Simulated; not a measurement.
The cell is Cs3Bi2Br9 (P-3m1) from a database of computed structures; cell and atoms were relaxed with r2SCAN. Space group P-3m1 (No. 164), trigonal; a = 8.040 Å, c = 9.937 Å in the conventional setting, 39.73 Å³ an atom. Cs is surrounded by 12 Br at 3.98–4.08 Å; Cs is surrounded by 12 Br at 4.02–4.08 Å; Bi is surrounded by 6 Br at 2.74–2.99 Å; Br is surrounded by 1 Bi at 2.74 Å and 4 Cs at 3.98–4.08 Å; Br is surrounded by 2 Bi at 2.99 Å and 4 Cs at 4.02–4.08 Å.

```cif
data_structure
_symmetry_space_group_name_H-M 'P 1'
_symmetry_Int_Tables_number 1
_cell_length_a 8.0397
_cell_length_b 8.0397
_cell_length_c 9.9370
_cell_angle_alpha 90.000
_cell_angle_beta 90.000
_cell_angle_gamma 120.000
_cell_volume 556.25
loop_
_atom_site_label
_atom_site_type_symbol
_atom_site_fract_x
_atom_site_fract_y
_atom_site_fract_z
_atom_site_occupancy
Cs1 Cs 0.33333 0.66667 0.33709 1
Cs2 Cs 0.66667 0.33333 0.66291 1
Cs3 Cs 0.00000 0.00000 0.00000 1
Bi1 Bi 0.33333 0.66667 0.81027 1
Bi2 Bi 0.66667 0.33333 0.18973 1
Br1 Br 0.16725 0.33451 0.66249 1
Br2 Br 0.66549 0.83275 0.66249 1
Br3 Br 0.16725 0.83275 0.66249 1
Br4 Br 0.83275 0.66549 0.33751 1
Br5 Br 0.83275 0.16725 0.33751 1
Br6 Br 0.50000 0.50000 0.00000 1
Br7 Br 0.50000 0.00000 0.00000 1
Br8 Br 0.00000 0.50000 0.00000 1
Br9 Br 0.33451 0.16725 0.33751 1
```

3 runs of a plane-wave code on this cell differ in the functional (and in the settings that go with it). Levels are in eV from each run's valence top; v1 is the last filled band, c1 the first empty one.

Run A, mean stress +0.2 GPa (compression positive):
```
point     v4     v3     v2     v1    c1    c2
    Γ  -0.98  -0.98  -0.94   0.00  3.23  3.93
    M  -1.15  -0.81  -0.68  -0.32  3.88  3.89
    K  -0.98  -0.98  -0.44  -0.44  3.52  4.15
    A  -0.80  -0.80  -0.80  -0.48  3.47  3.47
    L  -0.97  -0.97  -0.54  -0.34  3.58  4.08
    H  -1.16  -1.16  -0.38  -0.38  4.04  4.04
```

Run B, mean stress 0.0 GPa (compression positive):
```
point     v4     v3     v2     v1    c1    c2
    Γ  -0.76  -0.74  -0.69  -0.01  2.88  3.55
    M  -0.91  -0.60  -0.58  -0.29  3.49  3.50
    K  -0.74  -0.74  -0.39  -0.39  3.16  3.75
    A  -0.57  -0.57  -0.57  -0.48  3.11  3.12
    L  -0.75  -0.73  -0.47  -0.31  3.21  3.68
    H  -0.91  -0.91  -0.34  -0.34  3.64  3.64
```

Run C, mean stress +0.1 GPa (compression positive):
```
point     v4     v3     v2     v1    c1    c2
    Γ  -1.02  -1.02  -0.99   0.00  3.88  4.60
    M  -1.20  -0.86  -0.71  -0.33  4.55  4.56
    K  -1.02  -1.02  -0.46  -0.46  4.18  4.83
    A  -0.84  -0.84  -0.84  -0.49  4.13  4.13
    L  -1.02  -1.02  -0.56  -0.35  4.24  4.75
    H  -1.21  -1.21  -0.40  -0.40  4.71  4.71
```

Question: Match the runs to r2SCAN, HSE06, PBE0.

Answer: A is HSE06, B is r2SCAN, C is PBE0. In order of the gap: r2SCAN 2.88, HSE06 3.23, PBE0 3.88 eV.

No spin polarisation and no zero-point or thermal motion.

Spin-orbit coupling is left out; in compounds of Pb, Bi, Tl or Hg it can lower a gap by up to about 1 eV, split its edges or invert the bands.

The stress of a hybrid is loosely converged in these runs.

The meshes of the hybrids are coarse, so their gaps aren't converged to the digits shown.

Wall-clock times with 14 atoms in the input: r2SCAN single point, 9.8 s; PBE band structure, 21 s; PBE relaxation, 27 s; r2SCAN relaxation, 29 s; HSE06 single point, 88 s; PBE0 single point, 2.1 min. They ran on one NVIDIA H100 GPU, with 2 threads of AMD EPYC 7R13 (Zen 3). Each time covers all that its run computed. The hosts were shared, and the program was a development build.
